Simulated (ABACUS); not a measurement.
# BeSe under changes of volume

One of the cells (16.290 Å³/atom); the others are scaled copies at fixed shape and fractional positions:

```xyz
2
Lattice="0.0000 2.5350 2.5350 2.5350 0.0000 2.5350 2.5350 2.5350 0.0000" Properties=species:S:1:pos:R:3 pbc="T T T"
Se    3.8025    3.8025    3.8025
Be    0.0000    0.0000    0.0000
```

* Program: ABACUS 3.10.1
* Functional: PBE
* Potentials or basis: PseudoDojo NC SR 0.4.1 PBE standard
* Cutoff: 1211 eV
* Density cutoff: 4844 eV
* Basis: plane waves
* k mesh: 9 × 9 × 9
* Occupations: fermi-dirac, width 0.05 eV
* Spin: no spin polarisation

```csv
volume (Å³/atom),energy over the lowest point (meV/atom),pressure (GPa),gap on the mesh (eV)
15.313,70.67,12.2,2.47
15.639,48.39,9.7,2.52
15.965,30.84,7.5,2.57
16.290,17.59,5.5,2.62
16.616,?,?,?
16.942,2.50,2.0,2.70
17.268,0.00,0.5,2.74
```

Q: What does the run at 16.616 Å³/atom give?

A: Energy over the lowest point 8.26 meV/atom; pressure 3.7 GPa; gap on the mesh 2.66 eV.

Worked out: A Birch-Murnaghan fit of order 3 (a polynomial in V^(-2/3)) to the other rows has its minimum at 17.37 Å³/atom, just outside them, with B0 = V·E''(V) = 76 GPa and B' = 3.8. It gives 8.26 meV/atom at 16.616 Å³/atom, against the run's 8.26, and -dE/dV = 3.7 GPa, against 3.7. A straight line through the other rows of the gap, of slope 2.24 eV per unit of ln V, gives 2.66 eV, against the run's 2.66.

Energies are extrapolated to zero smearing.

Caveats: an odd mesh through Γ misses points on the zone boundary, where band edges often lie. Spin-orbit coupling on Se is left out.

Time and hardware: 7 timed runs behind this (PBE equation of state; inputs of 2 atoms) took 2.5 to 3.5 s of wall time each (median 3 s), on 4 MPI ranks of AMD EPYC 9R45 (Zen 5). Launch command: `OMP_NUM_THREADS=1 mpirun -np 4 abacus > log`. The hosts were shared, so the times are rough.
